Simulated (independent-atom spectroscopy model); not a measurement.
## BiSbO₄: photoelectron survey

Material: BiSbO₄, density 8.497 g/cm³ (from a cell in the Crystallography Open Database). Peak areas are calculated for a homogeneous solid (computed cross sections, dipole angular factors, TPP-2M paths, tabulated binding energies of the elements, no chemical shifts). The TPP-2M gap parameter is set to 0, which shortens the paths if the solid is an insulator. Listed are full shells bound by more than 14 eV, with kinetic energy above 150 eV and area above 1 % of the strongest (a doublet is listed only if both partners pass the cuts on binding and kinetic energy, and then whole if its stronger partner passes 1 %); Auger lines and the 2s levels of N, O and F are left out, and shallow levels are bands in real solids.

Conditions: photon energy 1253.6 eV, 54.7° between source and analyser.

```csv
binding energy (eV),assignment,relative intensity
23.8,Bi 5d5/2,11.4
26.9,Bi 5d3/2,7.9
32.1,Sb 4d5/2,13.8
33.3,Sb 4d3/2,9.5
92.6,Bi 5p3/2,8.6
95.6,Sb 4p,18.1
119.0,Bi 5p1/2,3.1
153.2,Sb 4s,5.1
157.0,Bi 4f7/2,100.0
159.3,Bi 5s,3.2
162.3,Bi 4f5/2,77.9
440.1,Bi 4d5/2,62.4
464.0,Bi 4d3/2,40.7
528.2,Sb 3d5/2,84.7
532.0,O 1s,60.7
537.5,Sb 3d3/2,57.8
678.8,Bi 4p3/2,23.1
766.4,Sb 3p3/2,32.5
805.2,Bi 4p1/2,5.6
812.7,Sb 3p1/2,14.3
939.0,Bi 4s,4.6
940.0,Sb 3s,8.3
```
